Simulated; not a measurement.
CaOsO3:

```
Os Ca O
1.0
     3.95216    0.00000    0.00000
     0.00000    3.95216    0.00000
     0.00000    0.00000    3.95216
Os Ca O
1 1 3
Cartesian
  1.9761 1.9761 1.9761
  0.0000 0.0000 0.0000
  0.0000 1.9761 1.9761
  1.9761 0.0000 1.9761
  1.9761 1.9761 0.0000
```

The cell comes from a database or a generator and needn't be the stable form of this composition.

```yaml
Program: an electronic-structure code
Task: single point
Functional: PBE
Potentials_or_basis: built-in PAW
Cutoff: "420 eV (not typed: the program's choice for these potentials)"
k_mesh: 7 × 7 × 7
Occupations: fermi-dirac, width 0.05 eV
Spin: no spin polarisation
```

On this cell: pressure -2.5 GPa; largest force zero by symmetry; band gap on the k mesh none (metal or under the smearing width).

The same run follows on a disturbed copy (atoms moved at random, drawn with an rms of 0.05 Å):

```xyz
5
Lattice="3.9522 0.0000 0.0000 0.0000 3.9522 0.0000 0.0000 0.0000 3.9522" Properties=species:S:1:pos:R:3 pbc="T T T"
Os    1.9890    1.9884    1.9649
Ca   -0.0243   -0.0168    0.0013
O     0.0031    1.9530    1.9710
O     2.0445   -0.0105    2.0231
O     2.0128    1.9971   -0.0329
```

Problem. What changes?

Solution. The energy (extrapolated to zero smearing) moves by +3.4 meV/atom; pressure -2.3 GPa; largest force 0.672 eV/Å; band gap on the k mesh none (metal or under the smearing width).

Forces in eV/Å, atoms in the order of the input:
```
Os  -0.174 -0.557 -0.334
Ca  -0.106  0.023 -0.068
O    0.332  0.036 -0.083
O   -0.027  0.488 -0.093
O   -0.025  0.009  0.577
```

Stress tensor (GPa, compression positive):
```
-2.79  0.14 -0.05
 0.14 -1.56 -0.02
-0.05 -0.02 -2.69
```

Of two timed runs behind this (PBE single point; inputs of 5 atoms), the shorter took 2.3 s of wall time and the longer 17 s, on 2 threads of Intel Xeon at 2.5 GHz (Skylake/Cascade Lake). Launch command: `dft run input.yaml --threads 2 --pin off --max-ram 5120MiB --backend cpu --events-out ev --progress --plain --runs-dir out`. The hosts were shared, so the times are rough. The program was a development build.
